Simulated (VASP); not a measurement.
# TePtSe (P3m1) in VASP: notebook

Runs on TePtSe. Level: PBEsol+U. Tasks: single point.

Everything below comes from runs of VASP 6.6.1. Logs are shortened: lines on timing, memory, paths and dates and some standing lists are left out, and cuts for length are marked.

### Step 1. The crystal as given

It takes space group P3m1 (No. 156, trigonal). The conventional cell has a = 3.908 Å, b = 3.908 Å, c = 5.342 Å, α = 90.00°, β = 90.00°, γ = 120.00°. Pt (site symmetry 3m) is surrounded by 3 Se at 2.59 Å and 3 Te at 2.65 Å. Around Se (site symmetry 3m) lie 3 Pt at 2.59 Å. Te (site symmetry 3m) is surrounded by 3 Pt at 2.65 Å.

The cell comes from a database or a generator and needn't be the stable form of this composition.

### Step 2. Single point, PBEsol+U, collinear spin, ferromagnetic start

The input, INCAR:

```
ALGO = Fast ; EDIFF = 1E-6
ENCUT = 520 ; GGA = PS
ISIF = 2 ; ISMEAR = 0
ISPIN = 2 ; LASPH = T
LCHARG = T ; LDAU = T
LDAUJ = 0 0 0 ; LDAUL = 2 -1 -1
LDAUPRINT = 1 ; LDAUTYPE = 2
LDAUU = 6 0 0 ; LELF = T
LMAXMIX = 4 ; LORBIT = 11
LREAL = F ; LVHAR = T
LWAVE = F ; MAGMOM = 0.5 0 0
NELM = 100 ; NUPDOWN = 0
PREC = Accurate ; SIGMA = 0.05
```

The input, KPOINTS:

```
k-points
0
Gamma
  6 6 4
```

The input, POSCAR:

```
TePtSe
1.0
    3.9076679000      0.0000000000      0.0000000000
   -1.9538339500      3.3841396700      0.0000000000
    0.0000000000      0.0000000000      5.3424151500
Pt Se Te
1 1 1
Direct
    0.3333333333      0.6666666667      0.9924856600
    0.6666666667      0.3333333333      0.7548986700
    0.0000000000      0.0000000000      0.2526146700
```

Potentials or basis: VASP PAW PBE potentials, release 64 (Pt, Se, Te).

Run with:

```
$ cat potpaw_PBE.64/Pt/POTCAR potpaw_PBE.64/Se/POTCAR potpaw_PBE.64/Te/POTCAR > POTCAR
$ mpirun -np 1 vasp_std > vasp.out
```

OUTCAR:

```text
EDIFF = 1E-6
   ENCUT = 520
   GGA = PS
   ISIF = 2
   ISMEAR = 0
   ISPIN = 2
   LASPH = T
   LORBIT = 11
   LREAL = F
   NELM = 100
   NUPDOWN = 0
   PREC = Accurate

 ion  position               nearest neighbor table
   1  0.333  0.667  0.992-   2 2.59   2 2.59   2 2.59   3 2.65   3 2.65   3 2.65
   2  0.667  0.333  0.755-   1 2.59   1 2.59   1 2.59
   3  0.000  0.000  0.253-   1 2.65   1 2.65   1 2.65

  LATTYP: Found a hexagonal cell.
 ALAT       =     3.9076679000
 C/A-ratio  =     1.3671620226

  Lattice vectors:

 A1 = (   3.9076679000,   0.0000000000,   0.0000000000)
 A2 = (  -1.9538339500,   3.3841396700,   0.0000000000)
 A3 = (   0.0000000000,   0.0000000000,   5.3424151500)

Analysis of symmetry for initial positions (statically):
=====================================================================
 Subroutine PRICEL returns:
 Original cell was already a primitive cell.

 Routine SETGRP: Setting up the symmetry group for a
 hexagonal supercell.

 Subroutine GETGRP returns: Found  6 space group operations
 (whereof  6 operations were pure point group operations)
 out of a pool of 24 trial point group operations.

The static configuration has the point symmetry C_3v.

Analysis of symmetry for dynamics (positions and initial velocities):
=====================================================================
 Subroutine PRICEL returns:
 Original cell was already a primitive cell.

 Routine SETGRP: Setting up the symmetry group for a
 hexagonal supercell.

 Subroutine GETGRP returns: Found  6 space group operations
 (whereof  6 operations were pure point group operations)
 out of a pool of 24 trial point group operations.

The dynamic configuration has the point symmetry C_3v.

Analysis of structural, dynamic, and magnetic symmetry:
=====================================================================
 Subroutine PRICEL returns:
 Original cell was already a primitive cell.

 Routine SETGRP: Setting up the symmetry group for a
 hexagonal supercell.

 Subroutine GETGRP returns: Found  6 space group operations
 (whereof  6 operations were pure point group operations)
 out of a pool of 24 trial point group operations.

The overall configuration has the point symmetry C_3v.

 Subroutine INISYM returns: Found  6 space group operations
 (whereof  6 operations are pure point group operations),
 and found     1 'primitive' translations

[... 188 lines left out ...]
 cond. band min:       6.6599939683   @ k =   0.3333   0.3333   0.0000
 fundamental gap:      0.0348010402
 Fermi energy:         6.6421383491

 spin component 1

 k-point     1 :       0.0000    0.0000    0.0000
  band No.  band energies     occupation
      1      -7.8053      1.00000
      2      -4.9441      1.00000
      3      -0.4080      1.00000
      4       0.2851      1.00000
      5       0.2851      1.00000
      6       1.6567      1.00000
      7       1.6567      1.00000
      8       3.2450      1.00000
      9       6.0814      1.00000
     10       6.0814      1.00000
     11       7.4788      0.00000
     12       7.9746      0.00000
[... 402 lines left out ...]
      1      -6.5591      1.00000
      2      -5.0155      1.00000
      3       0.1353      1.00000
      4       0.3787      1.00000
      5       1.0515      1.00000
      6       1.7012      1.00000
      7       1.9976      1.00000
      8       2.0796      1.00000
      9       3.0004      1.00000
     10       3.3631      1.00000
     11       3.4005      1.00000
     12       8.2126      0.00000
     13       8.8456      0.00000
     14      12.5012      0.00000
     15      12.9327      0.00000
 Fermi energy:         6.6422049822

 spin component 2

 k-point     1 :       0.0000    0.0000    0.0000
  band No.  band energies     occupation
      1      -7.8053      1.00000
      2      -4.9441      1.00000
      3      -0.4079      1.00000
      4       0.2853      1.00000
      5       0.2853      1.00000
      6       1.6569      1.00000
      7       1.6569      1.00000
      8       3.2450      1.00000
      9       6.0815      1.00000
     10       6.0815      1.00000
     11       7.4787      0.00000
     12       7.9747      0.00000
[... 403 lines left out ...]
      2      -5.0154      1.00000
      3       0.1354      1.00000
      4       0.3788      1.00000
      5       1.0516      1.00000
      6       1.7014      1.00000
      7       1.9978      1.00000
      8       2.0798      1.00000
      9       3.0004      1.00000
     10       3.3631      1.00000
     11       3.4005      1.00000
     12       8.2126      0.00000
     13       8.8457      0.00000
     14      12.5012      0.00000
     15      12.9327      0.00000

------------------------ aborting loop because EDIFF is reached ----------------------------------------

  FORCE on cell =-STRESS in cart. coord.  units (eV):
  Direction    XX          YY          ZZ          XY          YZ          ZX
  --------------------------------------------------------------------------------------
  -------------------------------------------------------------------------------------
  Total       -2.4725378     -2.4725378     -2.4808347      0.0000000     -0.0000000      0.0000000
  in kB      -56.0725046    -56.0725045    -56.2606627      0.0000000     -0.0000000      0.0000000
  external PRESSURE =     -56.1352239 kB  Pullay stress =       0.0000000 kB

 VOLUME and BASIS-vectors are now :
 -----------------------------------------------------------------------------
  energy-cutoff  :      520.00
  volume of cell :       70.65
      direct lattice vectors                 reciprocal lattice vectors
     3.907667900  0.000000000  0.000000000     0.255907110  0.147748039  0.000000000
    -1.953833950  3.384139670  0.000000000     0.000000000  0.295496078  0.000000000
     0.000000000  0.000000000  5.342415150     0.000000000  0.000000000  0.187181260

 POSITION                                       TOTAL-FORCE (eV/Angst)
 -----------------------------------------------------------------------------------
     -0.00000      2.25609      5.30227         0.000000      0.000000      0.012775
      1.95383      1.12805      4.03298         0.000000      0.000000      0.280962
      0.00000      0.00000      1.34957        -0.000000     -0.000000     -0.293737
 -----------------------------------------------------------------------------------
    total drift:                                0.000000      0.000000     -0.000916

  FREE ENERGIE OF THE ION-ELECTRON SYSTEM (eV)
  ---------------------------------------------------
  free  energy   TOTEN  =       -11.6139033767 eV

  energy  without entropy=      -11.6121806533  energy(sigma->0) =      -11.61304202

 total charge

# of ion       s       p       d       tot
------------------------------------------
    1        0.617   0.593   8.584   9.794
    2        1.486   2.181   0.047   3.715
    3        1.404   1.824   0.063   3.291
--------------------------------------------------
tot          3.508   4.598   8.694  16.800

 magnetization (x)

# of ion       s       p       d       tot
------------------------------------------
    1        0.000  -0.000   0.000   0.000
    2        0.000  -0.000  -0.000  -0.000
    3        0.000  -0.000  -0.000  -0.000
--------------------------------------------------
tot          0.000  -0.000   0.000   0.000
```

OSZICAR:

```text
N       E                     dE             d eps       ncg     rms          rms(c)
DAV:   1     0.114436710729E+03    0.11444E+03   -0.95307E+03  1440   0.124E+03
DAV:   2    -0.702096645566E+01   -0.12146E+03   -0.11910E+03  1832   0.220E+02
DAV:   3    -0.116172227059E+02   -0.45963E+01   -0.45721E+01  1804   0.476E+01
DAV:   4    -0.116598477343E+02   -0.42625E-01   -0.42619E-01  1926   0.487E+00
DAV:   5    -0.116603316776E+02   -0.48394E-03   -0.48394E-03  1874   0.431E-01    0.159E+01
RMM:   6    -0.115814526219E+02    0.78879E-01   -0.52642E-01  1461   0.510E+00    0.835E+00
RMM:   7    -0.115923957505E+02   -0.10943E-01   -0.20090E-01  1472   0.310E+00    0.287E+00
RMM:   8    -0.116070269666E+02   -0.14631E-01   -0.60881E-02  1571   0.194E+00    0.820E-01
RMM:   9    -0.116107170481E+02   -0.36901E-02   -0.95486E-03  1616   0.768E-01    0.469E-01
RMM:  10    -0.116130321839E+02   -0.23151E-02   -0.40718E-03  1576   0.570E-01    0.200E-01
RMM:  11    -0.116138319463E+02   -0.79976E-03   -0.17945E-03  1598   0.384E-01    0.928E-02
RMM:  12    -0.116138701775E+02   -0.38231E-04   -0.16679E-04  1639   0.118E-01    0.622E-02
RMM:  13    -0.116139011444E+02   -0.30967E-04   -0.12296E-04  1570   0.935E-02    0.193E-02
RMM:  14    -0.116139029126E+02   -0.17683E-05   -0.17347E-05  1622   0.354E-02    0.836E-03
RMM:  15    -0.116139033767E+02   -0.46407E-06   -0.36259E-06  1205   0.152E-02
   1 F= -.11613903E+02 E0= -.11613042E+02  d E =-.172272E-02  mag=     0.0000
```

Run time: 35 s. Hardware: 1 thread of AMD EPYC 9R45 (Zen 5), shared host; peak memory 0.21 GiB.

Results:

- Free energy: -11.6139 eV
- Pressure: -5.6 GPa
- Largest force: 0.294 eV/Å
- Net moment: 0.00 μB per cell
- Valence electrons inside the program's atomic spheres: Pt 9.79; Se 3.71; Te 3.29

Forces in eV/Å, atoms in the order of the input:
```
Pt   0.000  0.000  0.013
Se   0.000  0.000  0.281
Te   0.000  0.000 -0.294
```

Eigenvalues of the final occupation matrices:
```tsv
site	spin	trace	eigenvalues
site 1 d	1	4.33	0.76 0.76 0.94 0.94 0.94
site 1 d	2	4.33	0.76 0.76 0.94 0.94 0.94
```

Caveat: the PAW data sets were made with another functional, which shifts forces and pressure a little; the total moment is fixed, so each spin has its own Fermi level. The run has no spin-orbit coupling, so splittings on Pt, Te are missing.

### Step 3. Single point, PBEsol+U, collinear spin, ferromagnetic start

The input, INCAR:

```
SYSTEM = TePtSe
PREC = Accurate ; ENCUT = 520
EDIFF = 1E-7 ; ISMEAR = 0
SIGMA = 0.05 ; LREAL = .False.
LASPH = .True. ; NELM = 80
ALGO = Fast ; ISIF = 2
LWAVE = .False. ; LCHARG = .True.
ISPIN = 2 ; MAGMOM = 0.5 0 0
LORBIT = 11 ; LMAXMIX = 4
LDAU = .True. ; LDAUTYPE = 2
LDAUL = 2 -1 -1 ; LDAUU = 7 0 0
LDAUJ = 0 0 0 ; LDAUPRINT = 1
GGA = PS ; LELF = .True.
LVHAR = .True. ; NBANDS = 22
```

The input, KPOINTS:

```
Automatic mesh
0
Gamma
  6 6 4
  0 0 0
```

POSCAR is that of step 2.

Potentials or basis: VASP PAW PBE potentials, release 64 (Pt, Se, Te).

Run with:

```
$ cat potpaw_PBE.64/Pt/POTCAR potpaw_PBE.64/Se/POTCAR potpaw_PBE.64/Te/POTCAR > POTCAR
$ mpirun -np 1 vasp_std > vasp.out
```

Wall time 57 s (1 thread of AMD EPYC 9R45 (Zen 5), shared host); peak memory 0.22 GiB.

It converged, with:

| Quantity | Value |
| --- | --- |
| Free energy | -11.0948 eV |
| Pressure | -6.4 GPa |
| Largest force | 0.381 eV/Å |
| Band gap on the k mesh | none (metal or under the smearing width) |
| Net moment | 0.00 μB per cell |
| Valence electrons inside the program's atomic spheres | Pt 9.90; Se 3.71; Te 3.28 |

Forces on the atoms (eV/Å):
```
Pt   0.000  0.000  0.047
Se   0.000  0.000  0.334
Te   0.000  0.000 -0.381
```

Stress tensor (GPa, compression positive):
```
-6.40  0.00  0.00
 0.00 -6.40  0.00
 0.00  0.00 -6.28
```

Levels at points of the mesh, in eV from the Fermi level:
Spin up:
```csv
k point,band 8,band 9,band 10,band 11,band 12,band 13,band 14,band 15
"(0.00, 0.00, 0.00)",-3.52,-0.51,-0.51,0.88,1.32,1.32,3.31,4.56
"(0.50, 0.00, 0.00)",-3.64,-3.37,-3.13,-2.92,0.28,2.15,4.01,5.72
"(0.00, 0.00, 0.50)",-2.54,-1.80,-0.93,-0.93,2.09,2.09,4.75,5.94
"(0.50, 0.00, 0.50)",-4.61,-4.07,-2.22,-0.92,0.75,1.22,4.09,4.64
```
Spin down:
| k point | band 7 | band 8 | band 9 | band 10 | band 11 | band 12 | band 13 | band 14 | band 15 | band 16 |
| --- | --- | --- | --- | --- | --- | --- | --- | --- | --- | --- |
| (0.00, 0.00, 0.00) | -5.22 | -3.51 | -0.51 | -0.51 | 0.88 | 1.32 | 1.32 | 3.31 | 4.56 | 6.91 |
| (0.50, 0.00, 0.00) | -4.78 | -3.64 | -3.37 | -3.13 | -2.92 | 0.28 | 2.15 | 4.01 | 5.72 | 6.20 |
| (0.00, 0.00, 0.50) | -5.24 | -2.54 | -1.80 | -0.93 | -0.93 | 2.09 | 2.09 | 4.75 | 5.94 | 6.39 |
| (0.50, 0.00, 0.50) | -5.09 | -4.61 | -4.07 | -2.22 | -0.92 | 0.75 | 1.22 | 4.09 | 4.64 | 6.70 |

Eigenvalues of the final occupation matrices:
```csv
site,spin,trace,eigenvalues
site 1 d,1,4.39,0.77 0.77 0.95 0.95 0.95
site 1 d,2,4.39,0.77 0.77 0.95 0.95 0.95
```

Caveat: the PAW data sets were made with another functional, which shifts forces and pressure a little. The state reached can hang on the start; a lower one may exist.

### Step 4. Single point, PBEsol+U, collinear spin, ferromagnetic start

The input, INCAR:

```
PREC = Accurate ; ENCUT = 520
EDIFF = 1E-7 ; ISMEAR = 0
SIGMA = 0.05 ; LREAL = False
LASPH = True ; NELM = 80
ALGO = Normal ; ISIF = 2
LWAVE = False ; LCHARG = True
ISPIN = 2 ; MAGMOM = 0.5 0 0
LORBIT = 11 ; LMAXMIX = 4
LDAU = True ; LDAUTYPE = 2
LDAUL = 2 -1 -1 ; LDAUU = 7 0 0
LDAUJ = 0 0 0 ; LDAUPRINT = 1
GGA = PS ; LELF = True
LVHAR = True
```

The input, KPOINTS:

```
Automatic mesh
0
Gamma
  6 6 4
```

POSCAR is that of step 3.

Run with:

```
$ cat potpaw_PBE.64/Pt/POTCAR potpaw_PBE.64/Se/POTCAR potpaw_PBE.64/Te/POTCAR > POTCAR
$ mpirun -np 1 vasp_std > vasp.out
```

Run time: 39 s. Hardware: 1 thread of AMD EPYC 9R45 (Zen 5), shared host; peak memory 0.21 GiB.

It converged, with:

```
Free energy                                           : -11.0948 eV
Pressure                                              : -6.4 GPa
Largest force                                         : 0.381 eV/Å
Band gap on the k mesh                                : none (metal or under the smearing width)
Net moment                                            : 0.00 μB per cell
Valence electrons inside the program's atomic spheres : Pt 9.90; Se 3.71; Te 3.28
```

Forces in eV/Å, atoms in the order of the input:
```
Pt   0.000  0.000  0.048
Se   0.000  0.000  0.334
Te   0.000  0.000 -0.381
```

Stress tensor (GPa, compression positive):
```
-6.39  0.00  0.00
 0.00 -6.39  0.00
 0.00  0.00 -6.28
```

Levels at points of the mesh, in eV from the Fermi level:
Spin up:
```csv
k point,band 7,band 8,band 9,band 10,band 11,band 12,band 13,band 14,band 15
"(0.00, 0.00, 0.00)",-5.22,-3.51,-0.51,-0.51,0.88,1.32,1.32,3.31,4.56
"(0.50, 0.00, 0.00)",-4.78,-3.64,-3.37,-3.13,-2.92,0.28,2.15,4.01,5.72
"(0.00, 0.00, 0.50)",-5.24,-2.54,-1.80,-0.93,-0.93,2.09,2.09,4.75,5.94
"(0.50, 0.00, 0.50)",-5.09,-4.61,-4.07,-2.22,-0.92,0.75,1.22,4.09,4.64
```
Spin down:
```tsv
k point	band 9	band 10	band 11	band 12	band 13	band 14
(0.00, 0.00, 0.00)	-0.51	-0.51	0.88	1.32	1.32	3.31
(0.50, 0.00, 0.00)	-3.37	-3.13	-2.92	0.28	2.15	4.01
(0.00, 0.00, 0.50)	-1.80	-0.93	-0.93	2.09	2.09	4.75
(0.50, 0.00, 0.50)	-4.07	-2.22	-0.92	0.75	1.22	4.09
```

Eigenvalues of the final occupation matrices:
| site | spin | trace | eigenvalues |
| --- | --- | --- | --- |
| site 1 d | 1 | 4.39 | 0.77 0.77 0.95 0.95 0.95 |
| site 1 d | 2 | 4.39 | 0.77 0.77 0.95 0.95 0.95 |

Caveat: the PAW data sets were made with another functional, which shifts forces and pressure a little.

(Part 1 of 2 ends here.)
